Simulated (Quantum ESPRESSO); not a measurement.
# TiRh under changes of volume

One of the cells (14.955 Å³/atom); the others are scaled copies at fixed shape and fractional positions:

```xyz
2
Lattice="2.9880 0.0000 0.0000 0.0000 2.9880 0.0000 0.0000 0.0000 3.3500" Properties=species:S:1:pos:R:3 pbc="T T T"
Rh    0.0000    0.0000    0.0000
Ti    1.4940    1.4940    1.6750
```

* Program: Quantum ESPRESSO 7.5
* Functional: PBE
* Potentials or basis: SSSP 1.3 efficiency PBE
* Cutoff: 816 eV
* Density cutoff: 5987 eV
* k mesh: 9 × 9 × 8
* Occupations: fermi-dirac, width 0.05 eV
* Spin: no spin polarisation

| volume (Å³/atom) | energy over the lowest point (meV/atom) | pressure (GPa) |
| --- | --- | --- |
| 14.057 | 37.67 | 13.6 |
| 14.356 | 16.55 | 8.6 |
| 14.656 | 4.30 | 4.1 |
| 14.955 | 0.00 | 0.0 |
| 15.254 | 2.86 | -3.6 |
| 15.553 | ? | ? |
| 15.852 | 27.12 | -9.7 |

Q: What does the run at 15.553 Å³/atom give?

A: Energy over the lowest point 12.10 meV/atom; pressure -6.8 GPa.

Worked out: A Birch-Murnaghan fit of order 3 (a polynomial in V^(-2/3)) to the other rows has its minimum at 14.98 Å³/atom with B0 = V·E''(V) = 190 GPa and B' = 4.4 at fixed shape and positions, which overstates the stiffness. It gives 12.11 meV/atom at 15.553 Å³/atom, against the run's 12.10, and -dE/dV = -6.6 GPa, against -6.8.

Energies are extrapolated to zero smearing.

Run times: 7 timed runs behind this (PBE single point; inputs of 2 atoms) took 41 to 49 s of wall time each (median 46 s), on one thread of Arm Neoverse V1. Launch command: `OMP_NUM_THREADS=1 pw.x -in pw.in > pw.out`. The hosts were shared with other jobs, which can slow a run.
